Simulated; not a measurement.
A run of the program:

Contents of input.yaml:

```yaml
crystal:
  lattice:
    - [-1.9169829227, 1.9169829227, 4.2924503537]
    - [1.9169829227, -1.9169829227, 4.2924503537]
    - [1.9169829227, 1.9169829227, -4.2924503537]
  atoms:
    - { symbol: Nb, position: [0.0, 0.0, 0.0] }
    - { symbol: Al, position: [0.25, 0.75, 0.5] }
    - { symbol: Al, position: [0.75, 0.25, 0.5] }
    - { symbol: Al, position: [0.5, 0.5, 0.0] }
hamiltonian:
  xc: blyp
  pseudopotentials: { kind: paw }
kpoints:
  mp_grid: { grid: [10, 10, 10] }
scf:
  occupations: { method: fermi_dirac, width: 0.05 }
output:
  forces: true
  stress: true
  eigenvalues: true
  write_density: true
  write_potential: true
  elf: true
  volumetric_format: npy
relax:
  f_tol: 0.01
  max_steps: 40
  cell: { stress_tol: 0.05 }
```

Potentials or basis: built-in PAW.

Launch:

```bash
$ dft run input.yaml --threads 2 --pin off --max-ram 5632MiB --backend cpu --events-out ev --progress --plain --runs-dir out
```

Hardware: 2 threads of Intel(R) Xeon(R) Platinum 8488C (Sapphire Rapids), with other jobs on the host.

**Question.** How long does it take, and how much memory?

**Answer.** It took 14 s on 2 threads of Intel(R) Xeon(R) Platinum 8488C (Sapphire Rapids) (shared host), peak memory 0.5 GiB. Counts: scf iterations 34, plane waves 1315, k points 102, bands 15, ion steps 7.
